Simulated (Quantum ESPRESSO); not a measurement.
# LaP under changes of volume

One of the cells (27.339 Å³/atom); the others are scaled copies at fixed shape and fractional positions:

```
La P
1.0
     0.00000    3.01250    3.01250
     3.01250    0.00000    3.01250
     3.01250    3.01250    0.00000
La P
1 1
Cartesian
  0.0000 0.0000 0.0000
  3.0125 3.0125 3.0125
```

- Program: Quantum ESPRESSO 7.5
- Functional: r2SCAN
- Potentials or basis: SG15 PBE 1.2
- Cutoff: 952 eV
- Density cutoff: 3810 eV
- k mesh: 6 × 6 × 6
- Occupations: fermi-dirac, width 0.05 eV
- Spin: no spin polarisation

| volume (Å³/atom) | energy over the lowest point (meV/atom) | pressure (GPa) |
| --- | --- | --- |
| 25.699 | 48.37 | 7.5 |
| 26.245 | 26.51 | 5.3 |
| 26.792 | 11.60 | 3.4 |
| 27.339 | 2.97 | 1.7 |
| 27.886 | 0.00 | 0.1 |
| 28.432 | ? | ? |
| 28.979 | 8.90 | -2.6 |

Task: What does the run at 28.432 Å³/atom give?

Result: Energy over the lowest point 2.14 meV/atom; pressure -1.3 GPa.

Worked out: A Birch-Murnaghan fit of order 3 (a polynomial in V^(-2/3)) to the other rows has its minimum at 27.92 Å³/atom with B0 = V·E''(V) = 76 GPa and B' = 4.3. It gives 2.15 meV/atom at 28.432 Å³/atom, against the run's 2.14, and -dE/dV = -1.3 GPa, against -1.3.

Energies are extrapolated to zero smearing.

Caveats: the potentials were made for another functional, which shifts forces and pressure.

Time and hardware: 7 timed runs behind this (r2SCAN single point; inputs of 2 atoms) needed 2.2 to 2.9 min of wall time each (median 2.5 min), on 2 MPI ranks of Intel Xeon 6975P-C (Granite Rapids). Launch command: `OMP_NUM_THREADS=1 mpirun -n 2 pw.x -nk 2 -in pw.in > pw.out`. The hosts were shared with other jobs, which can slow a run.
